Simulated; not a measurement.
# Al3Pd: the effect of functional

Al3Pd:

```
Pd Al
1.0
     3.92042    0.00000    0.00000
     0.00000    3.92042    0.00000
     0.00000    0.00000    3.92042
Pd Al
1 3
Direct
  0.00000 0.00000 0.00000
  0.50000 0.50000 0.00000
  0.50000 0.00000 0.50000
  0.00000 0.50000 0.50000
```

The cell comes from a database or a generator and needn't be the stable form of this composition.

The cell isn't the ideal one: volume scaled by 0.98.

Alike in all runs:

| Quantity | Value |
| --- | --- |
| Program | unnamed code |
| Task | single point |
| Potentials or basis | built-in PAW |
| k mesh | 7 × 7 × 7 |
| Occupations | fermi-dirac, width 0.05 eV |
| Spin | no spin polarisation |

**Question.** One run gave: pressure -2.7 GPa. Which functional did it use?
A. PBE
B. r2SCAN
C. LDA

**Answer.** C.

| functional | cutoff | pressure (GPa) |
| --- | --- | --- |
| LDA | 420 eV (not typed: the program's choice for these potentials) | -2.7 |
| r2SCAN | 500 eV (not typed: the program's choice for these potentials) | 0.6 |
| PBE | 420 eV (not typed: the program's choice for these potentials) | 3.8 |

Caveats: the PAW data sets come from PBE, with cores solved anew for the run's functional, which leaves a small shift of forces and pressure (some runs).

Wall-clock times with 4 atoms in the input: LDA single point, 0.94 s; PBE single point, 1.2 s; r2SCAN single point, 2.8 s. They ran on 2 threads of Arm Neoverse V1. This isn't a like-for-like benchmark. The hosts were shared, so the times are rough. The program was a development build.
